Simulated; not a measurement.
**Calculated with an electronic-structure code: NbPS, single run**

Run with:

```bash
dft run input.yaml --threads 1 --pin off --max-ram 2560MiB --backend cpu --events-out ev --progress --plain --runs-dir out
```

The input file (plane waves):

```yaml
crystal:
  lattice:
    - [0.0, 0.0, 4.757154]
    - [3.461396, 0.0, 0.0]
    - [1.730698, 5.980422, -2.378577]
  atoms:
    - { symbol: Nb, position: [0.6232, 0.8768, 0.2464] }
    - { symbol: Nb, position: [0.3768, 0.1232, 0.7536] }
    - { symbol: P, position: [0.235, 0.5, 0.0] }
    - { symbol: P, position: [0.765, 0.5, 0.0] }
    - { symbol: S, position: [0.212, 0.788, 0.424] }
    - { symbol: S, position: [0.788, 0.212, 0.576] }
  symmetry: { tolerance: 0.0003 }
kpoints:
  mp_grid: { grid: [5, 5, 5], shift: [0, 0, 0] }
magnetization:
  noncollinear: true
  spin_orbit: true
scf:
  occupations: { method: fermi_dirac, width: 0.0123 }
  n_extra_bands: 4
hamiltonian:
  pseudopotentials: { kind: paw_fr }
  xc: revpbe
basis:
  ecutwfc: "36.7 Ry"
output:
  forces: true
  stress: true
  eigenvalues: true
  write_density: true
  write_potential: true
  elf: true
  volumetric_format: npy
```

Origin of the cell: a database entry, scaled a little.

Output (shortened):

```
scf.n_extra_bands = 4 over 48 filled bands (N_el = 48.0): the run solves 52 bands
Pseudopotentials: kind: paw_fr
Pseudopotential: Nb, paw_fr, valence charge 13, recommended cutoff 420 eV (normal), Nb.paw#standard-fr
Pseudopotential: P, paw_fr, valence charge 5, recommended cutoff 420 eV (normal), P.paw#standard-fr
Pseudopotential: S, paw_fr, valence charge 6, recommended cutoff 420 eV (normal), S.paw#standard-fr
Functional definition: revPBE
  exchange = pbe_x(kappa = kappa, mu = beta*pi^2/3)
  correlation = pbe_c(beta = beta)
non-collinear run that drives no moment, with spin-orbit: no starting moment large enough to seed its density (crystal.atoms[].spin), no starting occupations that ask for one, no magnetisatio […]
Crystal: 6 atoms, lattice volume = 98.476 Å³
Basis set: ecut = 499.328938 eV, 2523 PW (Γ), exchange–correlation on 72×54×100 points (8 copies of the dense FFT grid, shifted against one another)
Bands: 52, of which v1, the nominal top of the filled ones, is band 48 counted from 1 (47 counted from 0)
[… 13 lines left out …]
Initial density: superposition of atomic densities (chi_scale 0.1, normalization cell, long waves kept (reshape's long-wave potential 0.05 eV rms))
Functional: x = revpbe(κ = 1.245, μ = 0.219515), c = pbe(β = 0.066725)
SCF iter   1: F=—  HF=-12448.012643 eV  Δρ=5.83e-2  dr2=6.87e0  dr2_m=0.00e0 (ungated)  |M|=0.00e0 ∫|m|=0.00e0 μB
SCF iter   2: F=—  HF=-12447.102427 eV  Δρ=3.99e-2  dr2=3.11e0  dr2_m=0.00e0 (ungated)  |M|=0.00e0 ∫|m|=0.00e0 μB
SCF iter   3: F=—  HF=-12446.411795 eV  Δρ=1.04e-2  dr2=1.48e-1  dr2_m=0.00e0 (ungated)  |M|=0.00e0 ∫|m|=0.00e0 μB
SCF iter   4: F=—  HF=-12446.387758 eV  Δρ=2.74e-3  dr2=9.29e-3  dr2_m=0.00e0 (ungated)  |M|=0.00e0 ∫|m|=0.00e0 μB
SCF iter   5: F=—  HF=-12446.388811 eV  Δρ=7.67e-4  dr2=7.58e-4  dr2_m=0.00e0 (ungated)  |M|=0.00e0 ∫|m|=0.00e0 μB
SCF iter   6: F=—  HF=-12446.389177 eV  Δρ=1.84e-4  dr2=4.37e-5  dr2_m=0.00e0 (ungated)  |M|=0.00e0 ∫|m|=0.00e0 μB
SCF iter   7: F=—  HF=-12446.389039 eV  Δρ=3.46e-5  dr2=1.72e-6  dr2_m=0.00e0 (ungated)  |M|=0.00e0 ∫|m|=0.00e0 μB
SCF iter   8: F=—  HF=-12446.389040 eV  Δρ=1.03e-5  dr2=1.94e-7  dr2_m=0.00e0 (ungated)  |M|=0.00e0 ∫|m|=0.00e0 μB
SCF iter   9: F=-12446.389040 eV  HF=-12446.389040 eV  Δρ=2.15e-6  dr2=1.06e-8  dr2_m=0.00e0 (ungated)  |M|=0.00e0 ∫|m|=0.00e0 μB
SCF 1 converged in 9 iterations: F = -12446.389040 eV  dr2 = 1.06e-8
SCF converged after 9 iterations
Magnetization: |M| = 0.0000 μB,  M = (+0.0000, +0.0000, +0.0000) μB
Absolute magnetization: 0.0000 μB (∫|m|)
  site 0: m = (+0.0000, +0.0000, +0.0000) μB, |m| = 0.0000 μB  (R = 1.07 Å)
  site 1: m = (+0.0000, +0.0000, +0.0000) μB, |m| = 0.0000 μB  (R = 1.07 Å)
  site 2: m = (+0.0000, +0.0000, +0.0000) μB, |m| = 0.0000 μB  (R = 0.92 Å)
  site 3: m = (+0.0000, +0.0000, +0.0000) μB, |m| = 0.0000 μB  (R = 0.92 Å)
  site 4: m = (+0.0000, +0.0000, +0.0000) μB, |m| = 0.0000 μB  (R = 1.07 Å)
  site 5: m = (+0.0000, +0.0000, +0.0000) μB, |m| = 0.0000 μB  (R = 1.07 Å)
Free energy (F): -12446.389040 eV
Harris-Foulkes:  -12446.389040 eV  (|F-HF|=3.62e-9)
Internal energy: -12446.387641 eV  (E = F + TS)
E sigma→0 (E₀):  -12446.388341 eV
Entropy (-TS):   -0.001398 eV (-0.233 meV/atom)
Fermi energy:    13.316375 eV
--- Per-component energies (eV) ---
  E_band       = -161.361530
  E_kinetic    = 1145.914266
  E_local      = -2137.674476  (includes V_loc(G=0)·N_el)
  E_nonlocal   = 357.646805
  E_hartree    = 717.625049
  E_xc         = -671.836718
  E_vxc        = -726.366554  (∫ρ·V_xc dr)
  E_paw        = -8505.247456  (= ΣΔE_a)
  E_vpaw       = -236.130397  (= ΣTr[D̂ρ^β])
  E_aug_tail   = 0.000011  (compensation charges beyond the density's cutoff)
  E_ewald      = -3352.589465
  E_core_change = -0.225657  (= ΣΔE_core)
  E_smearing   = -0.001398  (= −TS)
  Σ components = -12446.389040   (vs F -12446.389040, Δ=0.00e0)
--- Forces (eV/Å), atoms counted from 1 ---
  atom   1  Nb     0.000000    -0.075167     0.000000
  atom   2  Nb     0.000000     0.075167     0.000000
  atom   3  P      0.000000     0.000000     0.237859
  atom   4  P      0.000000     0.000000    -0.237859
  atom   5  S      0.000000     0.085443     0.000000
  atom   6  S      0.000000    -0.085443     0.000000
  max |Σ_I F_I| component: 0.00e0 eV/Å
--- Stress (GPa, compression-positive) ---
        1.977804       0.000000       0.000000
        0.000000       1.521076       0.000000
        0.000000       0.000000      -0.299588
  P = ⅓ Tr σ = 1.0664 GPa (10.664 kbar)
```

Caveats: forces of this functional can be a tenth off on datasets made under PBE; no moments, though an odd count or open d shells may carry them; the k mesh is coarse if the cell is a metal.

It ran for 99 s of wall time on 1 CPU thread(s) of a shared host, from the program's own first density.
